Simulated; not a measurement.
What a change of settings does to a run on TlF

The geometry is COD entry 1542071, unchecked; take it as a test cell. The listed cell was then made from it by scaling, straining or moving an atom.

First run: DFT, PBE, all-electron PAW with datasets made for the crystal, scalar-relativistic.

Command: `dft run input.yaml --threads 1 --pin off --max-ram 2048MiB --backend cpu --events-out ev --progress --plain --runs-dir out` The run took 29 s on 1 thread of Arm Neoverse V1, with other jobs on the host, peak memory 0.76 GiB.

```yaml
crystal:
  lattice:
    - [-1.8484275, 1.89429, 3.0575]
    - [1.89429, -1.8484275, 3.0575]
    - [1.87671, 1.87671, -3.0292175]
  atoms:
    - { symbol: Tl, position: [0.0, 0.0, 0.0] }
    - { symbol: F, position: [0.5, 0.5, 0.0] }
kpoints:
  mp_grid: { grid: [10, 10, 10] }
scf:
  occupations: { method: fermi_dirac, width: 0.02 }
hamiltonian:
  xc: pbe
  pseudopotentials: { kind: all_electron, datasets: crystal }
output:
  forces: true
  stress: true
  eigenvalues: true
  efg: { contact_densities: true }
```

Result: converged; pressure 3.43 GPa; gap on the k mesh 1.93 eV; 9 SCF iterations.

Spin–orbit coupling is left out, though it moves levels of the heavy atoms by tenths of an eV or more.

The input is then changed:

```diff
@@ -10,5 +10,5 @@
   mp_grid: { grid: [10, 10, 10] }
 scf:
-  occupations: { method: fermi_dirac, width: 0.02 }
+  occupations: { method: methfessel_paxton, width: 0.2 }
 hamiltonian:
   xc: pbe
```

Task: Predict the outcome of the changed run.

Result: It converged; energy at zero smearing 0.0 meV/atom from the first run; pressure 3.43 GPa; gap on the k mesh 1.93 eV; 9 SCF iterations.

The results part of its log:

```
SCF 1 converged in 9 iterations: F = -553495.545640 eV  dr2 = 1.48e-8
  Residual-converged pass: ⟨swp⟩=4.0  Hψ=10188  notcnv=0  max |occ|·‖R‖ = 5.2e-6 eV (tolerance 5.3e-6 eV)  dr2=1.42e-8  dr2_onsite=8.85e-9  max |Δocc| = 2.0e-15
  greatest PAW one-centre occupation: 0.983 electrons in one spin orbital (limit 2), on the F atom at site 1 (counted from 0), in its partial waves of l = 0
SCF converged after 9 iterations
Stability not checked: this state was not tested for a lower state beside it, because cold or Methfessel-Paxton smearing, or corrected tetrahedra, fill the levels in a way that the test cannot read (fill_not_monotonic; see scf.lower_state_search)
Free energy (F): -553495.545640 eV
Harris-Foulkes:  -553495.545640 eV  (|F-HF|=1.50e-8)
Internal energy: -553495.545640 eV  (E = F + TS)
E sigma→0 (E₀):  -553495.545640 eV
Past the cutoff: the bands carry plane waves up to 1.75 times it, of which those up to 1.5 times it add -0.000197 eV an atom, each by itself; the spheres take 0.000344 eV an atom off the energy for waves past 1.75 times it
By the cutoff:   a pressure is off by up to 0.007 GPa (1.2 times the spheres' own share and the shells' term, over an atom's volume, and 0.004 GPa: a bound that held against runs at twice the plane waves)
Past the cutoffs: a stress includes 0.0014 GPa for waves and charges beyond them, in addition to the slope of what the spheres take
In the spheres:  the bands' charges fall short by 6.5e-6 e at most (sound up to 1e-3), those of shells solved beside the bands by 1.5e-7 e (sound up to 5e-4)
Fermi energy:    10.028814 eV
Step filling:    the computed levels leave a gap of 1.9323 eV = 9.7 smearing widths at the electron count; against every level under it full and every level over it empty, smearing changes F+E_penalty+E_count by +1.92e-11 meV and its σ→0 estimate by -2.12e-10 meV
--- Per-component energies (eV) ---
  The terms above E_closure are by the made datasets' own strengths, without shells solved beside the bands.
--- Forces (eV/Å), atoms counted from 1 ---
  atom   1  Tl     0.00000000     0.00000000     0.00000000
  atom   2  F      0.00000000    -0.00000000    -0.00000000
  max |Σ_I F_I| component: 2.96e-30 eV/Å
--- Stress (GPa, compression-positive) ---
        5.186535      -0.530871      -0.040499
       -0.530871       5.186535      -0.040499
       -0.040499      -0.040499      -0.082193
  P = ⅓ Tr σ = 3.4303 GPa (34.303 kbar)
  It holds what live shells' own plane waves past their cutoff add
--- PAW observables at the nuclei: V_zz in 10²¹ V/m², potentials from the cell's mean, atoms counted from 1 ---
  atom   1  Tl V_zz =   +15.419270   η = 0.2366   by run symmetry: allowed
            electrostatic potential = -17131.186260 V   contact ρ = 15274120.444082 e/Å³
  atom   2  F  V_zz =    -0.213910   η = 0.0036   by run symmetry: allowed
            electrostatic potential = -741.352764 V   contact ρ = 3130.396316 e/Å³
--- Band table (eV; the first three rows and the last of 282) ---
  k-point 0: bands = ["-12.1902", "-0.5861", "-0.5243", "-0.5211", "-0.5010", "-0.3435", "4.0919", "6.1841", "6.2385", "6.5001", "17.6430", "19.2972"]
  k-point 1: bands = ["-12.1790", "-0.5597", "-0.5324", "-0.5179", "-0.5073", "-0.3681", "3.9849", "6.1512", "6.4908", "6.6662", "17.1995", "17.8816"]
  k-point 2: bands = ["-12.1536", "-0.5624", "-0.5355", "-0.4931", "-0.4862", "-0.3838", "3.9472", "6.0499", "6.4567", "7.4536", "15.6037", "16.4260"]
  k-point 281: bands = ["-12.1426", "-0.6511", "-0.4602", "-0.3851", "-0.3728", "-0.3038", "5.4017", "5.9719", "6.0392", "6.1330", "12.1323", "16.8889"]
```
